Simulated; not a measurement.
SnP2S6 (R3) from a database structure, relaxed with r2SCAN+rVV10. Space group R3 (No. 146), trigonal; conventional cell a = 6.016 Å, c = 19.484 Å, 22.62 Å³ an atom. Around Sn lie 6 S at 2.59 Å; around P lie 3 S at 2.03 Å and 1 P at 2.22 Å; around S lie 1 P at 2.03 Å and 1 Sn at 2.59 Å.

```
Sn P S
1.0
     3.00824    1.73681    6.49458
    -3.00824    1.73681    6.49458
     0.00000   -3.47362    6.49458
Sn P S
1 2 6
Direct
  0.33367 0.33367 0.33367
  0.72329 0.72329 0.72329
  0.60937 0.60937 0.60937
  0.07884 0.43025 0.74527
  0.43025 0.74527 0.07884
  0.74527 0.07884 0.43025
  0.91131 0.57243 0.26154
  0.57243 0.26154 0.91131
  0.26154 0.91131 0.57243
```

The questions ask for values computed with a plane-wave code on this geometry. The values are computed, non-magnetic, and not measurements.

Given (6×6×6 mesh): The LDA gap is indirect, 1.07 eV (k = (0.135, 0.464, -0.203) to Γ), below the direct gap of 1.29 eV at k = (0.135, 0.464, -0.203).

Q: What does r2SCAN give for the gap (6×6×6 mesh)?

A: With r2SCAN the valence top lies at k = (0.135, 0.464, -0.203) and the conduction bottom at Γ, 1.58 eV higher; the smallest vertical gap, at k = (0.135, 0.464, -0.203), is 1.74 eV. The gap differs by +0.51 eV from LDA's.

Q: What does HSE06 give for the gap (4×4×4 mesh)?

A: The HSE06 gap is indirect, 2.16 eV (k = (0.135, 0.464, -0.203) to Γ), below the direct gap of 2.37 eV at k = (0.135, 0.464, -0.203). The gap differs by +1.09 eV from LDA's.

Q: What does DDH-PBE0 give for the gap (4×4×4 mesh)?

A: DDH-PBE0 gives an indirect gap of 2.17 eV, from k = (0.135, 0.464, -0.203) to Γ; the least direct gap is 2.37 eV at k = (0.135, 0.464, -0.203). The share of exact exchange is 0.146. The gap differs by +1.10 eV from LDA's.

Q: How does the gap change from LDA to PBE0 (4×4×4)?

A: The PBE0 gap is indirect, 2.85 eV (k = (0.135, 0.464, -0.203) to Γ), below the direct gap of 3.06 eV at k = (0.135, 0.464, -0.203). The gap differs by +1.78 eV from LDA's.

Q: Roughly how does the cost of the HSE06 run (4×4×4) compare with r2SCAN's (6×6×6)?

A: About 16 times as much (13 core-minutes against 50 core-seconds, on 8 threads of Intel(R) Xeon(R) Platinum 8488C (Sapphire Rapids) (shared host)).

Q: How strongly does the crystal screen a field with clamped ions (r2SCAN)?

A: The electronic dielectric tensor ε∞ is 6.98 along x and y, 4.69 along z. Born charges, averaged over directions: Sn +4.00, P +2.22 to +2.26, S -1.43 to -1.40 e.

Q: What do these levels agree on?

A: Among these functionals the gap stays indirect.

Where an edge lies off the special points, it is a point of the mesh or the k point where a search put PBE's edge or least direct gap, reused for the other functionals, whose own edges may lie a little apart.

Coordinates of k points refer to the reciprocal vectors of the primitive cell of the runs.

PBE's own run along the path (1.25 eV) came before the search for the edges and missed one, so it isn't listed. Set aside, since their points miss a band edge that the other levels read or their mesh is too coarse: LC-ωPBE.
